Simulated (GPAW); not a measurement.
# HgS (F-43m) in GPAW: a series of runs

Aim: see how the results for HgS move with the level of theory and the settings. Levels: BEEF-vdW, PBEsol+D4, PBE. Tasks: equation of state, band structure.

Program: GPAW 26.7.0. These are calculated values, not measurements. Logs are shortened: lines on timing, memory, paths and dates and some standing lists are left out, and cuts for length are marked. The log counts tension as positive stress, the text compression.

### 1 The crystal as given

The structure is cubic, space group F-43m (No. 216). Conventional cell: a = 5.852 Å, b = 5.852 Å, c = 5.852 Å, α = 90.00°, β = 90.00°, γ = 90.00°. Hg (site symmetry -43m) is surrounded by 4 S at 2.53 Å. Around S (site symmetry -43m) lie 4 Hg at 2.53 Å.

Measurements of this composition are mostly on another form, of space group No. 152.

### 2 Equation of state, BEEF-vdW

Contents of run.py:

```python
from ase.eos import EquationOfState
from ase.io import Trajectory, read
from ase.units import GPa
from gpaw import GPAW, PW

atoms = read('HgS.xyz')

traj = Trajectory('eos.traj', 'w')
volumes, energies = [], []
for x in [0.94, 0.96, 0.98, 1.0, 1.02, 1.04, 1.06]:
    a = atoms.copy()
    a.set_cell(atoms.cell * x**(1 / 3), scale_atoms=True)
    calc = GPAW(mode=PW(600),
                xc={'name': 'BEEF-vdW', 'backend': 'libvdwxc'},
                kpts={'size': (6, 6, 6), 'gamma': True},
                occupations={'name': 'fermi-dirac', 'width': 0.05},
                nbands=18,
                convergence={'density': 1e-05, 'energy': 1e-05},
                maxiter=150,
                txt=f'eos-{x:.2f}.txt')
    a.calc = calc
    energies.append(a.get_potential_energy(force_consistent=True))
    volumes.append(a.get_volume())
    calc.write(f'eos-{x:.2f}.gpw')
    traj.write(a)
    print(f'{x:.2f} {volumes[-1]:10.4f} A^3 {energies[-1]:14.6f} eV', flush=True)

v0, e0, B = EquationOfState(volumes, energies, eos='birchmurnaghan').fit()
print(f'V0 = {v0:.4f} A^3, E0 = {e0:.6f} eV, B0 = {B / GPa:.2f} GPa')
```

Contents of HgS.xyz:

```xyz
2
Lattice="0.0000000000 2.9258500000 2.9258500000 2.9258500000 0.0000000000 2.9258500000 2.9258500000 2.9258500000 0.0000000000" Properties=species:S:1:pos:R:3 pbc="T T T"
Hg     0.0000000000      0.0000000000      0.0000000000
S      4.3887750000      4.3887750000      4.3887750000
```

Potentials or basis: GPAW PAW data sets (gpaw-data 1.2.1), pw.

Launch:

```sh
> OMP_NUM_THREADS=1 python run.py
```

Log:

```text
__  _  _
 | _ |_)|_||  |
 |__||  | ||/\| - 26.7.0

Input parameters:
  mode=PW(ecut=600.0),
  convergence={'density': 1e-05, 'energy': 1e-05},
  kpts=MonkhorstPack(size=(6, 6, 6), gamma=True),
  maxiter=150,
  nbands=18,
  occupations=Occupations(name='fermi-dirac', width=0.05),
  xc=XC(name='BEEF-vdW', backend='libvdwxc')

Diagonalizing LCAO Hamiltonian
Converting LCAO to pw mode

                    S

       Hg

Atoms  # Å, Bohr magnetons
|   | symbol |        x |        y |        z |    initial magnetic moments |
|---|--------|----------|----------|----------|-----------------------------|
| 0 |     Hg | 0.000000 | 0.000000 | 0.000000 | ( 0.0000,  0.0000,  0.0000) |
| 1 |      S | 4.329460 | 4.329460 | 4.329460 | ( 0.0000,  0.0000,  0.0000) |

Unit cell  # Å
| periodic |        x |        y |        z |  lengths |    angles |
|----------|----------|----------|----------|----------|-----------|
|      yes | 0.000000 | 2.886307 | 2.886307 | 4.081854 | 60.000000 |
|      yes | 2.886307 | 0.000000 | 2.886307 | 4.081854 | 60.000000 |
|      yes | 2.886307 | 2.886307 | 0.000000 | 4.081854 | 60.000000 |

Number of symmetries: 24
Symmetry operations  # r_c * U_cc + t_c -> r_c
|    | kind |            matrix            |
|----|------|------------------------------|
|  0 |  E   |  1, 0, 0,  0, 1, 0,  0, 0, 1 |
|  1 |  σ   |  1, 0, 0,  0, 0, 1,  0, 1, 0 |
|  2 |  σ   |  1, 0,-1,  0, 1,-1,  0, 0,-1 |
|  3 |  C3  |  1, 0,-1,  0, 0,-1,  0, 1,-1 |
|  4 |  C3  |  1,-1, 0,  0,-1, 1,  0,-1, 0 |
|  5 |  σ   |  1,-1, 0,  0,-1, 0,  0,-1, 1 |
|  6 |  σ   |  0, 1, 0,  1, 0, 0,  0, 0, 1 |
|  7 |  C3  |  0, 1, 0,  0, 0, 1,  1, 0, 0 |
|  8 |  C2  |  0, 1,-1,  1, 0,-1,  0, 0,-1 |
|  9 |  S4  |  0, 1,-1,  0, 0,-1,  1, 0,-1 |
| 10 |  C3  |  0, 0, 1,  1, 0, 0,  0, 1, 0 |
| 11 |  σ   |  0, 0, 1,  0, 1, 0,  1, 0, 0 |
| 12 |  S4  |  0, 0,-1,  1, 0,-1,  0, 1,-1 |
| 13 |  C3  |  0, 0,-1,  0, 1,-1,  1, 0,-1 |
| 14 |  S4  |  0,-1, 1,  1,-1, 0,  0,-1, 0 |
| 15 |  C2  |  0,-1, 1,  0,-1, 0,  1,-1, 0 |
| 16 |  C3  |  0,-1, 0,  1,-1, 0,  0,-1, 1 |
| 17 |  S4  |  0,-1, 0,  0,-1, 1,  1,-1, 0 |
| 18 |  S4  | -1, 1, 0, -1, 0, 1, -1, 0, 0 |
| 19 |  C3  | -1, 1, 0, -1, 0, 0, -1, 0, 1 |
| 20 |  C3  | -1, 0, 1, -1, 1, 0, -1, 0, 0 |
| 21 |  S4  | -1, 0, 1, -1, 0, 0, -1, 1, 0 |
| 22 |  σ   | -1, 0, 0, -1, 1, 0, -1, 0, 1 |
| 23 |  C2  | -1, 0, 0, -1, 0, 1, -1, 1, 0 |

BZ-sampling:
  Number of BZ points: 216
  Number of IBZ points: 16

  Monkhorst-Pack size: [6, 6, 6]
  Monkhorst-Pack shift: [0.08333333333333333, 0.08333333333333333, 0.08333333333333333]

K-points  # in reciprocal-cell coordinates
|     |                                coordinates |     weight |
|-----|--------------------------------------------|------------|
|   0 | (  0.00000000,   0.00000000,   0.00000000) | 0.00462963 |
|   1 | (  0.16666667,   0.16666667,   0.00000000) | 0.02777778 |
|   2 | (  0.16666667,   0.16666667,   0.16666667) | 0.03703704 |
|   3 | (  0.33333333,   0.16666667,   0.16666667) | 0.05555556 |
|   4 | (  0.33333333,   0.33333333,  -0.33333333) | 0.05555556 |
|   5 | (  0.33333333,   0.33333333,   0.00000000) | 0.02777778 |
|   6 | (  0.33333333,   0.33333333,   0.16666667) | 0.11111111 |
|   7 | (  0.33333333,   0.33333333,   0.33333333) | 0.03703704 |
|   8 | (  0.50000000,   0.33333333,  -0.33333333) | 0.11111111 |
|   9 | (  0.50000000,   0.33333333,  -0.16666667) | 0.05555556 |
| ... |                                            |            |
|  15 | (  0.50000000,   0.50000000,   0.50000000) | 0.01851852 |

Plane wave coefficients: 1639
Cutoff: 600.0 eV

Spin-components: 1 (collinear spins)
Bands:           18
Projectors:      11
Spin-degeneracy: 2
Datatype:        complex128

Parallelization:
  kpt:    1
  domain: 1
  band:   1

Density:
  Valence electrons: 24.0
  Components: 1
  Grid points: [24 24 24]
  Charge: 0.0  # |e|

Potential:
  Grid points: [24 24 24]

species:
  Hg:
    name:    Mercury
    Z:       80.0
    valence: 18
    core:    62
    charge:  0.0  # [|e|]
    compensation charges:
      type: gauss
      rc: 0.41  # [Å]
      lmax: 2
    cutoffs:
      filter: 2.17  # [Å]
      core: 2.06  # [Å]
    projectors
    | kind |    occ | energy [eV] | rcut [Å] |
    |------|--------|-------------|----------|
    |   6s |  2.000 |      -6.783 |    1.307 |
    |   5p |  6.000 |     -66.572 |    1.291 |
    |   6p |  0.000 |      -1.056 |    1.291 |
    |   5d | 10.000 |      -9.891 |    1.302 |
    |    s |        |      20.429 |    1.307 |
    |    d |        |      17.320 |    1.302 |

    Using partial waves for Hg as LCAO basis

  S:
    name:    Sulfur
    Z:       16.0
    valence: 6
    core:    10
    charge:  0.0  # [|e|]
    compensation charges:
      type: gauss
      rc: 0.24  # [Å]
      lmax: 2
    cutoffs:
      filter: 1.77  # [Å]
      core: 1.66  # [Å]
    projectors
    | kind |    occ | energy [eV] | rcut [Å] |
    |------|--------|-------------|----------|
    |   3s |  2.000 |     -17.254 |    0.974 |
    |   3p |  4.000 |      -7.008 |    0.979 |
    |    s |        |       9.957 |    0.974 |
    |    p |        |      20.203 |    0.979 |
    |    d |        |       0.000 |    0.900 |

    Using partial waves for S as LCAO basis

Reference energy: -544013.398625  # eV

eigensolver:
  PPCG
  Converge bands: occupied
  niter=2

density mixing:
  MSR1-Mixer
  Pratt-step length: 0.05
  Maximum mixing coefficient: 0.75
  Old densities: 10
  SVD Regularization: 0.005
  Good broyden scale: 1.0
  Trust region scale: 1.0
  Backstep threshold: 4.0
  History deletion threshold: 6.0
  Fourier metric: weight=20.0, sigma=0.015

occupation numbers:
  Fermi-Dirac:
    width: 0.0500  # eV

poisson solver:
  ecut: 4800.0  # eV

xc functional:
  name: vdW-BEEF with libvdwxc
  Mode: serial
  Semilocal: BEEVDW with 2 nearest neighbor stencil
  Corresponding non-local functional: vdW-DF2
  Local blocksize: 48 x 48 x 48
  PAW datasets: PBE

convergence criteria:
- Maximum integral of absolute [dens]ity change: 1e-05 electrons / valence electron
- Maximum [total energy] change in last 3 cyles: 1e-05 eV / valence electron
- Maximum integral of absolute [eigenst]ate change: 4e-08 eV^2 / valence electron
maximum number of iterations: 150

SCF iterations
|iter     | |      energy | eigst |  dens |
|---------|-|-------------|-------|-------|
|iter:   1| | -374.825152 | +0.01 |       |
|iter:   2| | -374.749569 | -1.78 | -1.22 |
|iter:   3| | -374.533568 | -1.61 | -1.26 |
|iter:   4| | -374.551349 | -2.58 | -1.99 |
|iter:   5| | -374.556630 | -3.35 | -2.37 |
|iter:   6| | -374.557167 | -4.01 | -2.87 |
|iter:   7| | -374.557199 | -5.34 | -3.52 |
|iter:   8| | -374.557199c| -6.77 | -4.35 |
|iter:   9| | -374.557199c| -8.10c| -4.98 |
|iter:  10| | -374.557199c| -8.56c| -5.62c|

Converged in 10 steps
Energy contributions relative to reference atoms: (reference = -544013.398625)

Energy contributions:
  Kinetic:          81.316123
  Coulomb:         -71.669029
  Zero:             -2.408448
  External:          0.000000
  Xc:             -381.795297
  Entropy:          -0.001096
  Spinorbit:         0.000000
  ----------------------------
  Free energy:    -374.557748
  Extrapolated:   -374.557199

dipole moment: (-16.707850, -16.707850, -16.707850)  # |e|*Ang

Fermi level: 4.695
Eigenvalues  # (at kpt = [0.000, 0.000, 0.000])
| band index |      eig [eV] | occ [0-2] |
|------------|---------------|-----------|
|          0 |       -58.602 |     2.000 |
|        ... |               |           |
|          5 |        -2.840 |     2.000 |
|          6 |        -2.840 |     2.000 |
|          7 |        -1.935 |     2.000 |
|          8 |        -1.935 |     2.000 |
|          9 |         4.585 |     1.803 |
|         10 |         4.650 |     1.421 |
|         11 |         4.650 |     1.421 |
|         12 |         4.650 |     1.421 |
|         13 |        10.852 |     0.000 |
|         14 |        10.852 |     0.000 |
|         15 |        10.852 |     0.000 |
|         16 |        15.195 |     0.000 |
|         17 |        16.258 |     0.000 |

No gap
No difference between direct/indirect transitions
# Writing to eos-0.96.gpw (mode='')
```

Wall time 46 s (1 thread of Intel Xeon 6975P-C (Granite Rapids), shared host); peak memory 0.28 GiB.

Results:

* Equilibrium volume: 28.18 Å³/atom (rough: see the caveat)
* Bulk modulus: 45 GPa (rough)

Energy against volume, from the lowest point:
| volume (Å³/atom) | energy (meV/atom) |
| --- | --- |
| 23.544 | 136.55 |
| 24.045 | 100.70 |
| 24.546 | 70.84 |
| 25.047 | 46.37 |
| 25.548 | 26.73 |
| 26.049 | 11.43 |
| 26.550 | 0.00 |

Caveat: the minimum lies near or beyond the end of the volumes run; the PAW data sets were made with another functional, which shifts forces and pressure a little. Spin-orbit coupling is left out, which matters for the levels of Hg.

### 3 Equation of state, PBEsol+D4

Contents of run.py:

```python
import spglib
from ase import Atoms
from ase.calculators.mixing import SumCalculator
from ase.eos import EquationOfState
from ase.io import Trajectory, read
from ase.units import GPa
from dftd4.ase import DFTD4
from gpaw import GPAW, PW, setup_paths

setup_paths.insert(0, '.')

atoms = read('HgS.cif')
cell, positions, numbers = spglib.find_primitive(
    (atoms.cell[:], atoms.get_scaled_positions(), atoms.numbers), symprec=1e-4)
atoms = Atoms(numbers, cell=cell, scaled_positions=positions, pbc=True)

traj = Trajectory('eos.traj', 'w')
volumes, energies = [], []
for x in [0.94, 0.96, 0.98, 1.0, 1.02, 1.04, 1.06]:
    a = atoms.copy()
    a.set_cell(atoms.cell * x**(1 / 3), scale_atoms=True)
    calc = GPAW(mode=PW(600),
                xc='PBEsol',
                kpts={'size': (6, 6, 6), 'gamma': True},
                occupations={'name': 'fermi-dirac', 'width': 0.05},
                nbands=18,
                convergence={'density': 1e-05, 'energy': 1e-05},
                maxiter=150,
                txt=f'eos-{x:.2f}.txt')
    a.calc = SumCalculator([calc, DFTD4(method='pbesol')])
    energies.append(a.get_potential_energy())
    volumes.append(a.get_volume())
    p = -a.get_stress()[:3].mean() / GPa
    calc.write(f'eos-{x:.2f}.gpw')
    traj.write(a)
    print(f'{x:.2f} {volumes[-1]:10.4f} A^3 {energies[-1]:14.6f} eV {p:9.3f} GPa', flush=True)

v0, e0, B = EquationOfState(volumes, energies, eos='birchmurnaghan').fit()
print(f'V0 = {v0:.4f} A^3, E0 = {e0:.6f} eV, B0 = {B / GPa:.2f} GPa')
```

Contents of HgS.cif:

```cif
data_HgS
_cell_length_a 5.85170000
_cell_length_b 5.85170000
_cell_length_c 5.85170000
_cell_angle_alpha 90.00000000
_cell_angle_beta 90.00000000
_cell_angle_gamma 90.00000000
_space_group_name_H-M_alt 'F-43m'
_space_group_name_Hall 'F -4 2 3'
_space_group_IT_number 216
loop_
_space_group_symop_operation_xyz
'x,y,z'
'y,-x,-z'
'-x,-y,z'
'-y,x,-z'
'x,-y,-z'
'y,x,z'
'-x,y,-z'
'-y,-x,z'
'z,x,y'
'-z,y,-x'
'z,-x,-y'
'-z,-y,x'
'-z,x,-y'
'z,y,x'
'-z,-x,y'
'z,-y,-x'
'y,z,x'
'-x,-z,y'
'-y,z,-x'
'x,-z,-y'
'-y,-z,x'
'x,z,y'
'y,-z,-x'
'-x,z,-y'
'x,y+1/2,z+1/2'
'y,-x+1/2,-z+1/2'
'-x,-y+1/2,z+1/2'
'-y,x+1/2,-z+1/2'
'x,-y+1/2,-z+1/2'
'y,x+1/2,z+1/2'
'-x,y+1/2,-z+1/2'
'-y,-x+1/2,z+1/2'
'z,x+1/2,y+1/2'
'-z,y+1/2,-x+1/2'
'z,-x+1/2,-y+1/2'
'-z,-y+1/2,x+1/2'
'-z,x+1/2,-y+1/2'
'z,y+1/2,x+1/2'
'-z,-x+1/2,y+1/2'
'z,-y+1/2,-x+1/2'
'y,z+1/2,x+1/2'
'-x,-z+1/2,y+1/2'
'-y,z+1/2,-x+1/2'
'x,-z+1/2,-y+1/2'
'-y,-z+1/2,x+1/2'
'x,z+1/2,y+1/2'
'y,-z+1/2,-x+1/2'
'-x,z+1/2,-y+1/2'
'x+1/2,y,z+1/2'
'y+1/2,-x,-z+1/2'
'-x+1/2,-y,z+1/2'
'-y+1/2,x,-z+1/2'
'x+1/2,-y,-z+1/2'
'y+1/2,x,z+1/2'
'-x+1/2,y,-z+1/2'
'-y+1/2,-x,z+1/2'
'z+1/2,x,y+1/2'
'-z+1/2,y,-x+1/2'
'z+1/2,-x,-y+1/2'
'-z+1/2,-y,x+1/2'
'-z+1/2,x,-y+1/2'
'z+1/2,y,x+1/2'
'-z+1/2,-x,y+1/2'
'z+1/2,-y,-x+1/2'
'y+1/2,z,x+1/2'
'-x+1/2,-z,y+1/2'
'-y+1/2,z,-x+1/2'
'x+1/2,-z,-y+1/2'
'-y+1/2,-z,x+1/2'
'x+1/2,z,y+1/2'
'y+1/2,-z,-x+1/2'
'-x+1/2,z,-y+1/2'
'x+1/2,y+1/2,z'
'y+1/2,-x+1/2,-z'
'-x+1/2,-y+1/2,z'
'-y+1/2,x+1/2,-z'
'x+1/2,-y+1/2,-z'
'y+1/2,x+1/2,z'
'-x+1/2,y+1/2,-z'
'-y+1/2,-x+1/2,z'
'z+1/2,x+1/2,y'
'-z+1/2,y+1/2,-x'
'z+1/2,-x+1/2,-y'
'-z+1/2,-y+1/2,x'
'-z+1/2,x+1/2,-y'
'z+1/2,y+1/2,x'
'-z+1/2,-x+1/2,y'
'z+1/2,-y+1/2,-x'
'y+1/2,z+1/2,x'
'-x+1/2,-z+1/2,y'
'-y+1/2,z+1/2,-x'
'x+1/2,-z+1/2,-y'
'-y+1/2,-z+1/2,x'
'x+1/2,z+1/2,y'
'y+1/2,-z+1/2,-x'
'-x+1/2,z+1/2,-y'
loop_
_atom_site_label
_atom_site_type_symbol
_atom_site_symmetry_multiplicity
_atom_site_Wyckoff_symbol
_atom_site_fract_x
_atom_site_fract_y
_atom_site_fract_z
_atom_site_occupancy
Hg1 Hg 4 a 0.0000000000 0.0000000000 0.0000000000 1
S1 S 4 c 0.2500000000 0.2500000000 0.2500000000 1
```

Potentials or basis: PAW data sets generated in the run's folder for this functional, pw.

Launch:

```sh
> gpaw-setup -f PBEsol Hg S
> OMP_NUM_THREADS=1 python run.py
```

Wall time 51 s (1 thread of Intel Xeon Platinum 8559C (Emerald Rapids), shared host); peak memory 0.22 GiB.

It converged, with:

- Equilibrium volume: 25.15 Å³/atom
- Bulk modulus: 63 GPa
- Pressure derivative of the bulk modulus: 4.9

Energy against volume, from the lowest point:
| volume (Å³/atom) | energy (meV/atom) |
| --- | --- |
| 23.544 | 22.95 |
| 24.045 | 10.37 |
| 24.546 | 2.91 |
| 25.047 | 0.00 |
| 25.548 | 1.13 |
| 26.049 | 5.89 |
| 26.550 | 13.79 |

Spin-orbit coupling is left out, which matters for the levels of Hg. Zero-point motion and thermal expansion aren't in these numbers.

(Continued in part 2 of 2.)
